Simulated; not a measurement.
## LiBi across functionals

```
Li Bi
1.0
     3.32059    0.00000    0.00000
     0.00000    3.32059    0.00000
     0.00000    0.00000    4.31979
Li Bi
1 1
Direct
  0.50000 0.50000 0.50000
  0.00000 0.00000 0.00000
```

Atoms are numbered in the order listed.

The cell is the one relaxed in the Materials Project (mp-22902), not relaxed further here; entries there can be hypothetical.

No spin–orbit coupling, which matters for the heavy atoms here.

One fixed cell is solved with several functionals by LAPW (all electrons), scalar-relativistically. A positive pressure means that the functional wants a larger cell.

Numerical set-up: a Γ-centred 10×10×8 k mesh, Fermi–Dirac smearing of 0.03 eV, basis error target 0.5 meV/atom, no spin polarisation.

Problem. One of the runs gave P (GPa) = 0.22, lowest level at Γ above −25 eV, from the valence-band top or, without a gap, the Fermi level (eV) = -23.40. Which setting was it?
A. LDA
B. r²SCAN
C. PBEsol
D. PBE

Solution. B. The full set:
```
setting  P (GPa)  lowest level at Γ above −25 eV, from the valence-band top or, without a gap, the Fermi level (eV)
 r²SCAN     0.22                                                                                             -23.40
    LDA    -2.12                                                                                             -22.54
 PBEsol    -0.82                                                                                             -22.60
    PBE     0.78                                                                                             -22.66
```

Run times: 4 timed runs behind this (inputs of 2 atoms) took 12 to 36 s of wall time each, on one thread (processor not recorded). The program was a development build.
